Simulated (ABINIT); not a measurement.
# Gd2O3 (P-3m1) in ABINIT: single point with PBE

Aim: the single point of Gd2O3 with PBE.

Program: ABINIT 10.8.3 (patched build). These are calculated values, not measurements. Logs are shortened: lines on timing, memory, paths and dates and some standing lists are left out, and cuts for length are marked. The log counts tension as positive stress, the text compression.

## 1. Starting point

It takes space group P-3m1 (No. 164, trigonal). The conventional cell has a = 3.729 Å, b = 3.729 Å, c = 5.894 Å, α = 90.00°, β = 90.00°, γ = 120.00°. Around Gd (site symmetry 3m) lie 4 O at 2.24 to 2.34 Å. O (site symmetry 3m) has 4 Gd at 2.24 to 2.34 Å as nearest neighbours. Around O (site symmetry -3m) lie 6 Gd at 2.60 Å.

The cell comes from a database or a generator and needn't be the stable form of this composition.

## 2. Single point, PBE, collinear spin, ferromagnetic start

Contents of run.abi:

```
# Pseudopotentials
pp_dirpath "./"
pseudos "Gd.GGA_PBE-JTH.xml, O.GGA_PBE-JTH.xml"

# Structure
acell 3*1.0
rprim
     7.0458928325     0.0000000000     0.0000000000
    -3.5229464162     6.1019221854     0.0000000000
     0.0000000000     0.0000000000    11.1382890997
ntypat 2
znucl 64 8
natom 5
typat 1 1 2 2 2
xred
     0.3333333333     0.6666666667     0.2478767500
     0.6666666667     0.3333333333     0.7521232500
     0.3333333333     0.6666666667     0.6456891300
     0.6666666667     0.3333333333     0.3543108700
     0.0000000000     0.0000000000     0.0000000000

# Plane-wave basis
ecut 23.0
pawecutdg 45.0
pawxcdev 0

# k points
kptopt 1
ngkpt 8 8 5
nshiftk 1
shiftk 0.0 0.0 0.0

# Exchange and correlation
ixc 11

# Bands and occupations
nband 39
occopt 3
tsmear 0.00183747

# Spin
nsppol 2
spinat
     0.0000000000     0.0000000000     7.0000000000
     0.0000000000     0.0000000000     7.0000000000
     0.0000000000     0.0000000000     0.0000000000
     0.0000000000     0.0000000000     0.0000000000
     0.0000000000     0.0000000000     0.0000000000

# SCF cycle
nstep 100
tolvrs 1.0e-9

# Output
iomode 3
prtwf 0
prtden 0
prteig 0
prtebands 0
enunit 2
```

Potentials or basis: JTH PAW PBE v2.0.

The run is started by

```sh
$ abinit run.abi > log 2>&1
```

run.abo:

```text
.Version 10.8.3 of ABINIT
 Symmetries : space group P-3 m 1 (#164); Bravais hP (primitive hexag.)
================================================================================
 Values of the parameters that define the memory need of the present run
     intxc =       0    ionmov =       0      iscf =      17    lmnmax =      32
     lnmax =       8     mgfft =      50  mpssoang =       4    mqgrid =    3364
     natom =       5  nloc_mem =       2    nspden =       2   nspinor =       1
    nsppol =       2      nsym =      12    n1xccc =       1    ntypat =       2
    occopt =       3   xclevel =       2
       mpw =        2550          nfft =       51200          nkpt =          40
 PAW method is used; the additional fine FFT grid is defined by:
   mgfftf=        72    nfftf =    145800
================================================================================
================================================================================

--------------------------------------------------------------------------------
------------- Echo of variables that govern the present computation ------------
--------------------------------------------------------------------------------
 -outvars: echo values of preprocessed input variables --------
            acell      1.0000000000E+00  1.0000000000E+00  1.0000000000E+00 Bohr
              amu      1.57250000E+02  1.59994000E+01
             ecut      2.30000000E+01 Hartree
           enunit           2
              ixc          11
         kptrlatt        8    0    0      0    8    0      0    0    5
          kptrlen      5.56914455E+01
            natom           5
            nband          39
            ngfft          32      32      50
          ngfftdg          45      45      72
             nkpt          40
           nspden           2
           nsppol           2
            nstep         100
             nsym          12
           ntypat           2
           occopt           3
        pawecutdg      4.50000000E+01 Hartree
         pawxcdev           0
           prtden           0
        prtebands           0
           prteig           0
            prtwf           0
            rprim      7.0458928325E+00  0.0000000000E+00  0.0000000000E+00
                      -3.5229464162E+00  6.1019221854E+00  0.0000000000E+00
                       0.0000000000E+00  0.0000000000E+00  1.1138289100E+01
          spgroup         164
           spinat      0.0000000000E+00  0.0000000000E+00  7.0000000000E+00
                       0.0000000000E+00  0.0000000000E+00  7.0000000000E+00
                       0.0000000000E+00  0.0000000000E+00  0.0000000000E+00
                       0.0000000000E+00  0.0000000000E+00  0.0000000000E+00
                       0.0000000000E+00  0.0000000000E+00  0.0000000000E+00
           tolvrs      1.00000000E-09
           tsmear      1.83747000E-03 Hartree
            typat      1  1  2  2  2
           useylm           1
           xangst      1.7638937817E-11  2.1526654407E+00  1.4610174801E+00
                       1.8642629575E+00  1.0763327203E+00  4.4331112759E+00
                       1.7638937817E-11  2.1526654407E+00  3.8057748686E+00
                       1.8642629575E+00  1.0763327203E+00  2.0883538874E+00
                      -1.7247897161E-16 -5.9748468414E-17 -3.2718987275E-16
            xcart      3.3332761627E-11  4.0679481236E+00  2.7609229026E+00
                       3.5229464163E+00  2.0339740618E+00  8.3773661971E+00
                       3.3332761627E-11  4.0679481236E+00  7.1918721985E+00
                       3.5229464163E+00  2.0339740618E+00  3.9464169012E+00
                      -3.2593801882E-16 -1.1290824175E-16 -6.1829925067E-16
             xred      3.3333333333E-01  6.6666666667E-01  2.4787675000E-01
                       6.6666666667E-01  3.3333333333E-01  7.5212325000E-01
                       3.3333333333E-01  6.6666666667E-01  6.4568913000E-01
                       6.6666666667E-01  3.3333333333E-01  3.5431087000E-01
                      -5.5511151231E-17 -1.8503717077E-17 -5.5511151231E-17
            znucl       64.00000    8.00000

================================================================================
[... 207 lines left out ...]
    1     -0.00000000000000     0.00000000000000    -0.20115143949948
    2     -0.00000000000000     0.00000000000000     0.20115143949948
    3      0.00000000000000    -0.00000000000000    -0.03305322575588
    4     -0.00000000000000     0.00000000000000     0.03305322575588
    5     -0.00000000000000     0.00000000000000    -0.00000000000000
 frms,max,avg= 7.4435133E-02 2.0115144E-01   0.000E+00  0.000E+00  0.000E+00 e/A
 length scales=  1.000000000000  1.000000000000  1.000000000000 bohr
              =  0.529177210544  0.529177210544  0.529177210544 angstroms
 Fermi (or HOMO) energy (hartree) =   0.15122   Average Vxc (hartree)=  -0.40144
 Magnetization (Bohr magneton)=  1.40000000E+01
 Total spin up =  3.40000000E+01   Total spin down =  2.00000000E+01
 Eigenvalues (hartree) for nkpt=  40  k points, SPIN UP:
 kpt#   1, nband= 39, wtk=  0.00313, kpt=  0.0000  0.0000  0.0000 (reduced coord)
  -1.47767   -1.47520   -0.68341   -0.64282   -0.64282   -0.63871   -0.63871   -0.63848
  -0.52053   -0.50910   -0.45964   -0.02742   -0.02742   -0.02742   -0.02532   -0.02532
  -0.01838    0.00768    0.00768    0.01156    0.02043    0.02043    0.02059    0.02447
   0.02466    0.02722    0.02722    0.02942    0.02942    0.03048    0.04361    0.08069
   0.08069    0.09146    0.23851    0.25831    0.25831    0.27823    0.33887
      occupation numbers for kpt#   1
   1.00000    1.00000    1.00000    1.00000    1.00000    1.00000    1.00000    1.00000
   1.00000    1.00000    1.00000    1.00000    1.00000    1.00000    1.00000    1.00000
   1.00000    1.00000    1.00000    1.00000    1.00000    1.00000    1.00000    1.00000
   1.00000    1.00000    1.00000    1.00000    1.00000    1.00000    1.00000    1.00000
   1.00000    1.00000    0.00000    0.00000    0.00000    0.00000    0.00000
 prteigrs : prtvol=0 or 1, do not print more k-points.

 Eigenvalues (hartree) for nkpt=  40  k points, SPIN DOWN:
 kpt#   1, nband= 39, wtk=  0.00313, kpt=  0.0000  0.0000  0.0000 (reduced coord)
  -1.36547   -1.36210   -0.62522   -0.56145   -0.56145   -0.55614   -0.55614   -0.55597
  -0.51347   -0.50695   -0.44103   -0.01604   -0.01604   -0.01492   -0.01420   -0.01420
   0.00050    0.05869    0.05869    0.07378    0.20184    0.20928    0.20928    0.21495
   0.21495    0.21590    0.21744    0.21769    0.21769    0.21831    0.21870    0.22402
   0.22402    0.22559    0.25859    0.29064    0.29064    0.31166    0.36824
      occupation numbers for kpt#   1
   1.00000    1.00000    1.00000    1.00000    1.00000    1.00000    1.00000    1.00000
   1.00000    1.00000    1.00000    1.00000    1.00000    1.00000    1.00000    1.00000
   1.00000    1.00000    1.00000    1.00000    0.00000    0.00000    0.00000    0.00000
   0.00000    0.00000    0.00000    0.00000    0.00000    0.00000    0.00000    0.00000
   0.00000    0.00000    0.00000    0.00000    0.00000    0.00000    0.00000
 prteigrs : prtvol=0 or 1, do not print more k-points.

 Fermi (or HOMO) energy (eV) =   4.11486   Average Vxc (eV)= -10.92361
 Eigenvalues (   eV  ) for nkpt=  40  k points, SPIN UP:
 kpt#   1, nband= 39, wtk=  0.00313, kpt=  0.0000  0.0000  0.0000 (reduced coord)
 -40.20953  -40.14235  -18.59654  -17.49209  -17.49209  -17.38009  -17.38009  -17.37387
 -14.16431  -13.85325  -12.50741   -0.74602   -0.74602   -0.74602   -0.68911   -0.68911
  -0.50020    0.20900    0.20900    0.31456    0.55595    0.55595    0.56041    0.66579
   0.67100    0.74062    0.74062    0.80058    0.80058    0.82950    1.18665    2.19571
   2.19571    2.48887    6.49031    7.02910    7.02910    7.57092    9.22114
 prteigrs : prtvol=0 or 1, do not print more k-points.

 Eigenvalues (   eV  ) for nkpt=  40  k points, SPIN DOWN:
 kpt#   1, nband= 39, wtk=  0.00313, kpt=  0.0000  0.0000  0.0000 (reduced coord)
 -37.15622  -37.06468  -17.01302  -15.27792  -15.27792  -15.13345  -15.13345  -15.12869
 -13.97213  -13.79490  -12.00097   -0.43655   -0.43655   -0.40608   -0.38647   -0.38647
   0.01348    1.59692    1.59692    2.00777    5.49224    5.69468    5.69468    5.84901
   5.84901    5.87486    5.91685    5.92372    5.92372    5.94046    5.95108    6.09582
   6.09582    6.13870    7.03648    7.90880    7.90880    8.48083   10.02029
 prteigrs : prtvol=0 or 1, do not print more k-points.

--- !EnergyTerms
iteration_state     : {dtset: 1, }
comment             : Components of total free energy in Hartree
kinetic             :  4.62017567885886E+01
hartree             :  5.86898603534164E+01
xc                  : -2.06353284151605E+01
Ewald energy        : -2.08465814019131E+02
psp_core            :  2.02958927453419E+01
local_psp           : -1.44993216258252E+02
PAW spherical_terms : -2.49720273114538E+01
internal            : -2.73878876116651E+02
'-kT*entropy'       : -3.00376045777950E-15
total_energy        : -2.73878876116651E+02
total_energy_eV     : -7.45262388262538E+03
...

--- !EnergyTermsDC
iteration_state     : {dtset: 1, }
comment             : '"Double-counting" decomposition of free energy'
band_energy         : -1.53378898986452E+01
Ewald energy        : -2.08465814019131E+02
psp_core            :  2.02958927453419E+01
xc_dc               : -5.24729644692613E+01
PAW spherical_terms : -1.78980997446423E+01
internal            : -2.73878875386338E+02
'-kT*entropy'       : -3.00376045777950E-15
total_energy_dc     : -2.73878875386338E+02
total_energy_dc_eV  : -7.45262386275255E+03
...

--- !EnergyTermsWithPAWCore
iteration_state     : {dtset: 1, }
comment             : 'Components of total free energy, including PAW core contributions'
Total energy        : -2.27694399736874E+04
Total energy DC     : -2.27694399729571E+04
Total energy (eV)   : -6.19588025728688E+05
Total energy DC (eV): -6.19588025708815E+05
...

 Cartesian components of stress tensor (hartree/bohr^3)
  sigma(1 1)= -1.74524259E-04  sigma(3 2)=  0.00000000E+00
  sigma(2 2)= -1.74524260E-04  sigma(3 1)=  0.00000000E+00
  sigma(3 3)= -1.54014752E-04  sigma(2 1)= -3.45853978E-13

-Cartesian components of stress tensor (GPa)         [Pressure=  4.9335E+00 GPa]
- sigma(1 1)= -5.13468096E+00  sigma(3 2)=  0.00000000E+00
- sigma(2 2)= -5.13468101E+00  sigma(3 1)=  0.00000000E+00
- sigma(3 3)= -4.53127043E+00  sigma(2 1)= -1.01753753E-08

== END DATASET(S) ==============================================================
================================================================================

 -outvars: echo values of variables after computation  --------
            acell      1.0000000000E+00  1.0000000000E+00  1.0000000000E+00 Bohr
           etotal     -2.7387887539E+02
            fcart     -6.1145300666E-29  1.7651127899E-28 -3.9117726928E-03
                      -3.6687180400E-28  7.0604511598E-28  3.9117726928E-03
                       1.1617607127E-27 -1.5886015109E-27 -6.4278290150E-04
                      -6.7259830733E-28  1.7651127900E-28  6.4278290150E-04
                      -6.1145300666E-29  5.2953383698E-28 -0.0000000000E+00
            rprim      7.0458928325E+00  0.0000000000E+00  0.0000000000E+00
                      -3.5229464162E+00  6.1019221854E+00  0.0000000000E+00
                       0.0000000000E+00  0.0000000000E+00  1.1138289100E+01
           strten     -1.7452425859E-04 -1.7452426015E-04 -1.5401475150E-04
                       0.0000000000E+00  0.0000000000E+00 -3.4585397782E-13
           xangst      1.7638937817E-11  2.1526654407E+00  1.4610174801E+00
                       1.8642629575E+00  1.0763327203E+00  4.4331112759E+00
                       1.7638937817E-11  2.1526654407E+00  3.8057748686E+00
                       1.8642629575E+00  1.0763327203E+00  2.0883538874E+00
                      -1.7247897161E-16 -5.9748468414E-17 -3.2718987275E-16
             xred      3.3333333333E-01  6.6666666667E-01  2.4787675000E-01
                       6.6666666667E-01  3.3333333333E-01  7.5212325000E-01
                       3.3333333333E-01  6.6666666667E-01  6.4568913000E-01
                       6.6666666667E-01  3.3333333333E-01  3.5431087000E-01
                      -5.5511151231E-17 -1.8503717077E-17 -5.5511151231E-17
 Calculation completed.
```

Run time: 27 min. Hardware: 1 thread of Intel Xeon Platinum 8259CL at 2.50GHz (Skylake/Cascade Lake), shared host; peak memory 0.38 GiB.

Results:

```
Free energy                                           : -7452.6239 eV
Pressure                                              : 4.9 GPa
Largest force                                         : 0.201 eV/Å
Band gap on the k mesh                                : 3.00 eV, direct
Net moment                                            : 14.00 μB per cell
Site moments                                          : Gd +6.92; O +0.00 μB
Valence electrons inside the program's atomic spheres : Gd 15.53; O 4.60, 4.49
```

Forces on the atoms (eV/Å):
```
Gd   0.000  0.000 -0.201
Gd   0.000  0.000  0.201
O    0.000  0.000 -0.033
O    0.000  0.000  0.033
O    0.000  0.000  0.000
```

Caveat: spin-orbit coupling is left out, which moves the levels of the heavy elements; an odd mesh through Γ misses points on the zone boundary, where band edges often lie; without U or exact exchange the f levels are misplaced, which can shift volumes.

## 3. The reference run

An earlier run on the cell as given: functional PBE; potentials or basis JTH PAW PBE v2.0; cutoff 626 eV; k mesh 8 × 8 × 5; occupations fermi-dirac, width 0.05 eV; collinear spin, ferromagnetic start; starting moments [7.0, 7.0, 0.0, 0.0, 0.0] μB.

- Pressure: 4.9 GPa
- Largest force: 0.201 eV/Å
- Band gap on the k mesh: 3.00 eV, direct
- Net moment: 14.00 μB per cell
- Site moments: Gd +6.92; O +0.00 μB
- Valence electrons inside the program's atomic spheres: Gd 15.53; O 4.60, 4.49
